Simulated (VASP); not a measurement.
LaAgSb2:

```
La Ag Sb
1.0
     4.40346    0.00000    0.00000
     0.00000    4.40346    0.00000
     0.00000    0.00000   11.06682
La Ag Sb
2 2 4
Direct
  0.00000 0.50000 0.26299
  0.50000 0.00000 0.73701
  0.00000 0.00000 0.00000
  0.50000 0.50000 0.00000
  0.00000 0.50000 0.83331
  0.50000 0.00000 0.16669
  0.00000 0.00000 0.50000
  0.50000 0.50000 0.50000
```

The cell is a database's computed one.

| Property | Result |
| --- | --- |
| Program | VASP 6.6.1 |
| Task | relaxation of cell and atoms |
| Functional | LDA |
| Potentials or basis | VASP PAW LDA potentials, release 64 (La, Ag, Sb) |
| Cutoff | 600 eV |
| k mesh | 8 × 8 × 4 |
| Occupations | methfessel-paxton, width 0.1 eV |
| Spin | no spin polarisation |

At the start: pressure -4.7 GPa; volume 26.82 Å³/atom.

Task: Where does the relaxation end?

Result: Over 10 steps the energy falls by 31.6 meV/atom and the volume is 24.93 Å³/atom (-7.1 %); space group P4/nmm (No. 129, to 0.05 Å).

Step by step:
```csv
step,energy change (eV),largest force (eV/Å),pressure (GPa),volume (Å³)
1,0.0000,0.2154,-4.71,214.59
2,-0.0993,0.3979,4.44,191.01
3,-0.2237,0.2060,0.00,200.52
4,-0.2236,0.2049,0.10,200.25
5,-0.2367,0.1846,0.12,199.91
6,-0.2494,0.1336,0.16,199.05
7,-0.2521,0.0286,-0.22,199.96
8,-0.2521,0.0345,-0.21,199.90
9,-0.2521,0.0346,0.18,198.95
10,-0.2526,0.0024,0.00,199.42
```

Final structure:
```xyz
8
Lattice="4.3405 0.0000 0.0000 0.0000 4.3405 0.0000 0.0000 0.0000 10.5846" Properties=species:S:1:pos:R:3 pbc="T T T"
La    0.0000    2.1703    2.7321
La    2.1703    0.0000    7.8525
Ag    0.0000    0.0000    0.0000
Ag    2.1703    2.1703    0.0000
Sb    0.0000    2.1703    8.7944
Sb    2.1703    0.0000    1.7901
Sb    0.0000    0.0000    5.2923
Sb    2.1703    2.1703    5.2923
```

Timing: the LDA cell relaxation behind this (8 atoms in its input) needed 14 min of wall time on 2 MPI ranks of Intel Xeon 6975P-C (Granite Rapids). Command: `mpirun -np 2 vasp_std > vasp.out`. The host was shared with other jobs.
